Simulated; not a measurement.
**What moves the field gradients of Zn3As2?**

Cell of run 1: a COD entry whose atoms were relaxed with PBE, the cell held.

```cif
data_Zn3As2
_symmetry_space_group_name_H-M 'P4_2/nmc:1'
_symmetry_Int_Tables_number 137
_cell_length_a 8.3160
_cell_length_b 8.3160
_cell_length_c 11.7600
_cell_angle_alpha 90.000
_cell_angle_beta 90.000
_cell_angle_gamma 90.000
loop_
_atom_site_label
_atom_site_type_symbol
_atom_site_symmetry_multiplicity
_atom_site_Wyckoff_symbol
_atom_site_fract_x
_atom_site_fract_y
_atom_site_fract_z
Zn1 Zn 8 g 0.0000 0.2273 0.1124
Zn9 Zn 8 g 0.0000 0.2755 0.3856
Zn17 Zn 8 g 0.0000 0.2464 0.6446
As25 As 4 c 0.0000 0.0000 0.2459
As29 As 4 d 0.0000 0.5000 0.2473
As33 As 8 f 0.2512 0.2512 0.0000
```

One atom of each set is listed.

All runs are DFT with the program (plane waves and PAW, scalar-relativistic unless spin–orbit coupling is named, Γ-centred meshes, Fermi–Dirac smearing where given) in this cell.

Run 1: PBE, atoms relaxed; 420 eV, 4×4×3 k-points, smearing 0.05 eV.
Run 2: r2SCAN, at the relaxed atoms; 500 eV, 4×4×3 k-points, smearing 0.05 eV.
Run 3: PBE, gradients read without the response of the cores, at the relaxed atoms; 420 eV, 4×4×3 k-points, smearing 0.05 eV.

```json
{"run": "1", "Zn1 V_zz (η)": "5.19 (0.10)", "Zn9 V_zz (η)": "6.97 (0.27)", "Zn17 V_zz (η)": "-6.62 (0.52)", "As25 V_zz (η)": "-5.02 (0.36)", "As29 V_zz (η)": "-4.00 (0.82)"}
{"run": "2", "Zn1 V_zz (η)": "?", "Zn9 V_zz (η)": "?", "Zn17 V_zz (η)": "?", "As25 V_zz (η)": "?", "As29 V_zz (η)": "?"}
{"run": "3", "Zn1 V_zz (η)": "5.13 (0.10)", "Zn9 V_zz (η)": "6.79 (0.24)", "Zn17 V_zz (η)": "-6.48 (0.52)", "As25 V_zz (η)": "-4.82 (0.36)", "As29 V_zz (η)": "-3.85 (0.81)"}
```

V_zz in 10²¹ V/m²; 5 of the 6 sets of like atoms are followed.

(1) Estimate the row of run 2.

Results:

(1) Zn1: 5.52 (0.11); Zn9: 7.36 (0.25); Zn17: -7.00 (0.52); As25: -4.60 (0.35); As29: -3.68 (0.82). It lies nearest to run 1, from whose tensors on these sites it differs by 0.42 at most (largest principal value of the difference, on As25). Taken one at a time, the functional (r2SCAN with its higher cutoff) moves the tensors on these sites by up to 0.42 (largest principal value of the change, on As25), the response of the cores by 0.22 (Zn9). Without a gap such differences can lie within the error of the k-mesh, so this order isn't firm.

Semilocal functionals make gaps too small and can close them, so the real compound need not be a metal. With these PAW files V_zz is typically within 2 to 3 % of all-electron values, but misses above 10 % occur on Zn. In run 2 the gap is small for the k-mesh or the smearing, and small gradients can still move by 0.1 × 10²¹ V/m² or more. In runs 1, 3 there is no gap above 0.1 eV, so the gradients can move by 10 % or more with the k-mesh.

Run times: 3 timed runs behind this (inputs of 40 atoms) needed 81 s to 4.1 min of wall time each, on 4 threads of Intel Xeon Platinum 8488C (Sapphire Rapids). Launch command: `dft run input.yaml --threads 4 --pin off --max-ram 8192MiB --backend cpu --events-out ev --progress --plain --runs-dir out`. The hosts were shared, so the times are rough. The program was a development build.
